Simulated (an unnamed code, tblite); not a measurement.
## A script for HgIBr (GFN2-xTB)

These are simulated results from tblite 0.8.0, not measurements. The cell began as a database structure and was relaxed with r2SCAN+rVV10 in plane waves (unnamed code). It may be hypothetical. All runs are without spin polarisation.

It is orthorhombic, Cmc2_1 (No. 36); conventional cell a = 4.553 Å, b = 7.202 Å, c = 13.077 Å, 35.73 Å³ an atom. Hg is surrounded by 1 Br at 2.50 Å and 1 I at 2.65 Å; I is surrounded by 1 Hg at 2.65 Å; Br is surrounded by 1 Hg at 2.50 Å.

tblite solves periodic systems at the zone centre alone, so the script builds a cluster of 2×2×1 conventional cells (48 atoms), which folds in a coarse mesh of k points.

run.py reads:

```python
import json
from ase import Atoms
from ase.build import make_supercell
from ase.units import Bohr, GPa, Hartree
from tblite.interface import Calculator

atoms = Atoms(['Hg', 'Hg', 'I', 'I', 'Br', 'Br'],
              cell=[[2.27647347, -3.60106218, 0.0], [2.27647347, 3.60106218, 0.0], [0.0, 0.0, 13.07661922]],
              scaled_positions=[[0.842126764, 0.157873236, 0.500594559], [0.157873236, 0.842126764, 0.000594559], [0.88904953, 0.11095047, 0.138623194], [0.11095047, 0.88904953, 0.638623194], [0.584056998, 0.415943002, 0.372781247], [0.415943002, 0.584056998, 0.872781247]],
              pbc=True)
cluster = make_supercell(atoms, [[2, 2, 0], [2, -2, 0], [0, 0, -1]])
calc = Calculator('GFN2-xTB', cluster.numbers, cluster.positions / Bohr, lattice=cluster.cell[:] / Bohr, periodic=cluster.pbc)
calc.set('temperature', 0.02 / Hartree)
calc.set('max-iter', 150)
res = calc.singlepoint()
levels = res.get('orbital-energies') * Hartree
nv = round(res.get('orbital-occupations').sum() / 2)
cells = len(cluster) // len(atoms)
out = {'energy_per_cell': res.get('energy') * Hartree / cells, 'homo': levels[nv - 1], 'lumo': levels[nv],
       'stress': (-res.get('virial') * Hartree / cluster.get_volume() / GPa).tolist(), 'charges': res.get('charges')[:len(atoms)].tolist(), 'electrons': 2 * nv / cells}
json.dump(out, open('results.json', 'w'))
for key, value in out.items():
    print(key, value)
```

Command: `python run.py`.

The log:

```
------------------------------------------------------------
  cycle        total energy    energy error   density error
------------------------------------------------------------
      1     -138.9209911645  -1.3908491E+02   3.9391154E-01
      2     -140.7223558789  -1.8013647E+00   3.4916191E-01
      3     -140.7590026809  -3.6646802E-02   2.4910895E-01
      4     -140.7893102393  -3.0307558E-02   8.4622673E-02
      5     -140.7999520500  -1.0641811E-02   5.7889266E-02
      6     -140.8126248172  -1.2672767E-02   4.4225714E-02
      7     -140.8474912466  -3.4866429E-02   3.1915004E-02
      8     -140.8588826655  -1.1391419E-02   2.9876079E-02
      9     -140.8751844157  -1.6301750E-02   3.0575445E-02
     10     -140.8712148426   3.9695731E-03   3.0394346E-02
     11     -140.8538495207   1.7365322E-02   2.8605410E-02
     12     -140.8024170357   5.1432485E-02   1.4048012E-02
     13     -140.8028844007  -4.6736501E-04   9.7655706E-03
     14     -140.8032340565  -3.4965583E-04   5.2945696E-03
     15     -140.8034564006  -2.2234407E-04   3.5013397E-03
     16     -140.8036187002  -1.6229955E-04   2.5981591E-03
     17     -140.8036673813  -4.8681100E-05   2.3239648E-03
     18     -140.8037543584  -8.6977113E-05   2.2810244E-03
     19     -140.8038099223  -5.5563956E-05   2.2600490E-03
     20     -140.8042945648  -4.8464247E-04   2.0621319E-03
     21     -140.8051694596  -8.7489481E-04   1.8962501E-03
     22     -140.8051829631  -1.3503474E-05   1.6001120E-03
     23     -140.8052003295  -1.7366394E-05   8.4288448E-04
     24     -140.8052075176  -7.1881556E-06   2.8222075E-04
     25     -140.8052076149  -9.7282225E-08   1.9645185E-04
     26     -140.8052077127  -9.7807657E-08   1.8037515E-04
     27     -140.8052070129   6.9985359E-07   2.2927598E-04
     28     -140.8052074175  -4.0464096E-07   5.2597896E-05
     29     -140.8052074102   7.3544015E-09   4.6897629E-05
     30     -140.8052074147  -4.5686193E-09   2.7997026E-05
     31     -140.8052074155  -8.1425355E-10   8.7977654E-06
------------------------------------------------------------

energy_per_cell -478.9381066531893
homo -10.502049542328404
lumo -7.784730820670735
stress [[1.005829397708567, 5.484920553604156e-10, 6.198570471229224e-11], [5.484921064501819e-10, 3.337277379149407, 5.5129317495043053e-05], [6.198568391290379e-11, 5.512931749491904e-05, 1.3719745203460743]]
charges [0.2876969749130447, 0.28770178425948595, -0.11358158726821083, -0.11357891844692364, -0.17411539316834734, -0.17411755881331997]
electrons 32.0
```

The cycle table is in hartree for the whole cluster, and the lines after it are in eV (the energy for one cell). The printed stress is in GPa and positive in compression, and the pressure is its mean diagonal.

GFN2-xTB gives a gap of 2.72 eV. On the same cell, plane-wave PBE (unnamed code, 6×6×2 k points and the special points) gives a gap of 1.99 eV and r2SCAN a gap of 2.38 eV; on shared hosts these took about 38 and 77 core-seconds on the 6-atom cell. Spin-orbit coupling, left out in all these runs, can cut or reorder the gap by tenths of an eV, up to about 1 eV with Pb or Bi. xTB was fitted to molecules, so gaps, charges and pressures of solids can be far off, and the gap also depends on the size of the cluster.

The pressure on this cell is 1.9 GPa (positive in compression).

xTB was fitted mostly to molecules, and a small cluster samples few k points, so gaps, pressures and kinks along a curve can be far from a solid's.

Spin-orbit coupling is left out; in compounds of Pb, Bi, Tl or Hg it can lower a gap by up to about 1 eV, split its edges or invert the bands.
